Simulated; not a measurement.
**Sr₃Nb₂ZnO₉: field gradients at two levels of theory**

Cell: a Materials Project structure (computed, not necessarily an observed phase), atoms as given.

Space group P-3m1 (No. 164); a = 5.7518, c = 7.0587 Å, γ = 120.00°.

```
site  Wyckoff  site symmetry       x       y       z
 Sr1       1b           -3m.  0.0000  0.0000  0.5000
 Sr2       2d            3m.  0.6667  0.3333  0.8352
  Nb       2d            3m.  0.6667  0.3333  0.3204
  Zn       1a           -3m.  0.0000  0.0000  0.0000
  O7       6i            .m.  0.6606  0.8303  0.8286
  O9       3f          .2/m.  0.0000  0.5000  0.5000
```

One atom of each set is listed.

First run. All values are calculated (DFT, PBE, plane waves and PAW, scalar-relativistic, 420 eV cutoff, Γ-centred 4×4×3 k-points, Fermi–Dirac smearing 0.02 eV), not measured.

| site | V_zz (10²¹ V/m²) | η |
| --- | --- | --- |
| Sr1 | -0.48 | 0.00 |
| Sr2 | 0.32 | 0.00 |
| Nb | 0.74 | 0.00 |
| Zn | -0.29 | 0.00 |
| O7 | 0.92 | 0.08 |
| O9 | 1.25 | 0.04 |

Second run. The same atoms and settings, except that the functional is r2SCAN and the cutoff is 500 eV.

Problem. What does the second run give?

Solution. 

```
site   V_zz     η  change of V_zz
 Sr1  -0.55  0.00           -0.07
 Sr2   0.37  0.00           +0.05
  Nb   0.70  0.00           -0.04
  Zn  -0.28  0.00           +0.01
  O7   0.94  0.07           +0.02
  O9   1.38  0.03           +0.13
```

The largest change of V_zz is on O9, from 1.25 to 1.38. In per cent, |V_zz| changes by -6 on Nb, +2 to +10 on O (all sites that start above 0.5).

Without spin–orbit coupling (the program notes it for Nb and Sr) the gradients can shift by some per cent, and by up to a factor of two, as the program warns.
For the first run: The largest force is 0.6 eV/Å, so the atoms aren't at the calculated equilibrium and relaxing them would move these values.
For the second run: At this cell the r2SCAN pressure is -7 GPa, so with r2SCAN the cell would shrink if it were relaxed. The entry's cell may itself be off. The largest force is 0.8 eV/Å, so the atoms aren't at the calculated equilibrium and relaxing them would move these values. With these PAW files V_zz is typically within 2 to 3 % of all-electron values, but misses above 10 % occur on Zn.

Run times: of two timed runs behind this (inputs of 15 atoms), the shorter took 18 s of wall time and the longer 41 s, on one thread of Arm Neoverse V1. Launch command: `dft run input.yaml --threads 1 --pin off --max-ram 2560MiB --backend cpu --events-out ev --progress --plain --runs-dir out`. The hosts were shared with other jobs. The program was a development build.
